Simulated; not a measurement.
NbRu under changes of volume

One of the cells (15.210 Å³/atom); the others are scaled copies at fixed shape and fractional positions:

```
Ru Nb
1.0
     3.00000    0.00000    0.00000
     0.00000    3.00000    0.00000
     0.00000    0.00000    3.38000
Ru Nb
1 1
Direct
  0.50000 0.50000 0.50000
  0.00000 0.00000 0.00000
```

* Program: an electronic-structure code
* Functional: PBEsol
* Potentials or basis: built-in PAW
* Cutoff: 420 eV (not typed: the program's choice for these potentials)
* k mesh: 9 × 9 × 8
* Occupations: fermi-dirac, width 0.05 eV
* Spin: no spin polarisation

```tsv
volume (Å³/atom)	energy over the lowest point (meV/atom)	pressure (GPa)
14.297	81.09	23.8
14.602	43.03	16.7
14.906	17.64	10.4
15.210	3.66	4.6
15.514	0.00	-0.6
15.818	5.66	-5.2
16.123	?	?
```

Problem. What does the run at 16.123 Å³/atom give?

Solution. Energy over the lowest point 19.75 meV/atom; pressure -9.5 GPa.

Worked out: A Birch-Murnaghan fit of order 3 (a polynomial in V^(-2/3)) to the other rows has its minimum at 15.48 Å³/atom with B0 = V·E''(V) = 254 GPa and B' = 4.0 at fixed shape and positions, which overstates the stiffness. It gives 19.88 meV/atom at 16.123 Å³/atom, against the run's 19.75, and -dE/dV = -9.6 GPa, against -9.5.

Energies are extrapolated to zero smearing.

Caveats: the PAW data sets come from PBE, with cores solved anew for the run's functional, which leaves a small shift of forces and pressure.

Run times: 7 timed runs behind this (PBEsol single point; inputs of 2 atoms) needed 1.6 to 2.4 s of wall time each (median 2.2 s), on one thread of Intel Xeon at 2.3 GHz. Launch command: `dft run input.yaml --threads 1 --pin off --max-ram 3584MiB --backend cpu --events-out ev --progress --plain --runs-dir out`. The hosts were shared, so the times are rough. The program was a development build.
